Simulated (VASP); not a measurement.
## ZrSeS under changes of volume

One of the cells (23.599 Å³/atom); the others are scaled copies at fixed shape and fractional positions:

```xyz
3
Lattice="3.6814 0.0000 0.0000 -1.8407 3.1882 0.0000 0.0000 0.0000 6.0319" Properties=species:S:1:pos:R:3 pbc="T T T"
Zr    0.0000    0.0000    0.0803
Se    1.8407    1.0627    4.4737
S     0.0000    2.1255    1.4778
```

The cell comes from a database or a generator and needn't be the stable form of this composition.

- Program: VASP 6.6.1
- Functional: PBEsol
- Potentials or basis: VASP PAW PBE potentials, release 64 (Zr_sv, Se, S)
- Cutoff: 520 eV
- k mesh: 8 × 8 × 4
- Occupations: gaussian, width 0.02 eV
- Spin: no spin polarisation

```csv
volume (Å³/atom),energy over the lowest point (meV/atom),pressure (GPa),gap on the mesh (eV),largest force (eV/Å)
22.655,?,?,?,?
23.127,2.84,1.9,0.34,0.241
23.599,0.00,0.0,0.37,0.005
24.071,2.47,-1.7,0.41,0.221
24.543,9.76,-3.3,0.44,0.425
```

Task: What does the run at 22.655 Å³/atom give?

Result: Energy over the lowest point 11.59 meV/atom; pressure 4.0 GPa; gap on the mesh 0.30 eV; largest force 0.497 eV/Å.

Worked out: A Birch-Murnaghan fit of order 2 (a polynomial in V^(-2/3)) to the other rows has its minimum at 23.61 Å³/atom with B0 = V·E''(V) = 90 GPa at fixed shape and positions, which overstates the stiffness. It gives 11.56 meV/atom at 22.655 Å³/atom, against the run's 11.59, and -dE/dV = 4.0 GPa, against 4.0. A straight line through the other rows of the gap, of slope 1.72 eV per unit of ln V, extrapolates to 0.30 eV, against the run's 0.30.

Energies are extrapolated to zero smearing.

Caveats: the PAW data sets were made with another functional, which shifts forces and pressure a little; this functional lacks dispersion, which binds the layers, so the pressure and a relaxed spacing across them are unreliable.

A mesh can miss the band edges. Spin-orbit coupling on Se, Zr is left out.

Time and hardware: 5 timed runs behind this (PBEsol equation of state; inputs of 3 atoms) needed 44 to 53 s of wall time each (median 46 s), on one MPI rank of Intel Xeon Platinum 8488C (Sapphire Rapids). Launch command: `mpirun -np 1 vasp_std > vasp.out`. The hosts were shared with other jobs.
